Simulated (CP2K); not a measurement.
# SiNi3 under changes of volume

One of the cells (11.109 Å³/atom); the others are scaled copies at fixed shape and fractional positions:

```
Ni Si
1.0
     3.54200    0.00000    0.00000
     0.00000    3.54200    0.00000
     0.00000    0.00000    3.54200
Ni Si
3 1
Direct
  0.50000 0.50000 0.00000
  0.50000 0.00000 0.50000
  0.00000 0.50000 0.50000
  0.00000 0.00000 0.00000
```

```yaml
Program: CP2K 2026.2
Functional: PBEsol
Potentials_or_basis: GTH_POTENTIALS Ni GTH-PBE-q18; POTENTIAL_UZH Si GTH-PBE-q4; TZVP-MOLOPT-SR-GTH, TZVP-MOLOPT-PBE-GTH basis
Density_cutoff: 8163 eV
k_mesh: 8 × 8 × 8
Occupations: fermi-dirac, width 0.05 eV
Spin: collinear spin, ferromagnetic start
Starting_moments: "[1.0, 1.0, 1.0, 0.0] μB"
```

```tsv
volume (Å³/atom)	energy over the lowest point (meV/atom)	pressure (GPa)
10.443	0.00	-0.7
10.665	4.34	-5.4
10.887	14.83	-9.6
11.109	30.77	-13.3
11.331	?	?
11.554	76.51	-19.4
11.776	105.24	-21.9
```

Task: What does the run at 11.331 Å³/atom give?

Result: Energy over the lowest point 51.52 meV/atom; pressure -16.5 GPa.

Worked out: A Birch-Murnaghan fit of order 3 (a polynomial in V^(-2/3)) to the other rows has its minimum at 10.41 Å³/atom, just outside them, with B0 = V·E''(V) = 239 GPa and B' = 4.8. It gives 51.46 meV/atom at 11.331 Å³/atom, against the run's 51.52, and -dE/dV = -16.5 GPa, against -16.5.

Energies are extrapolated to zero smearing.

Caveats: the potentials were made for another functional, which shifts forces and pressure; the basis of atomic orbitals isn't converged, which shifts pressures, moduli and gaps.

Run times: 7 timed runs behind this (PBEsol single point; inputs of 4 atoms) took 73 s to 2.1 min of wall time each (median 2.1 min), on 3 MPI ranks of Arm Neoverse V1. Launch command: `OMP_NUM_THREADS=1 mpirun -n 3 cp2k.psmp -i sini3_eos.inp -o sini3_eos.out`. The hosts were shared with other jobs.
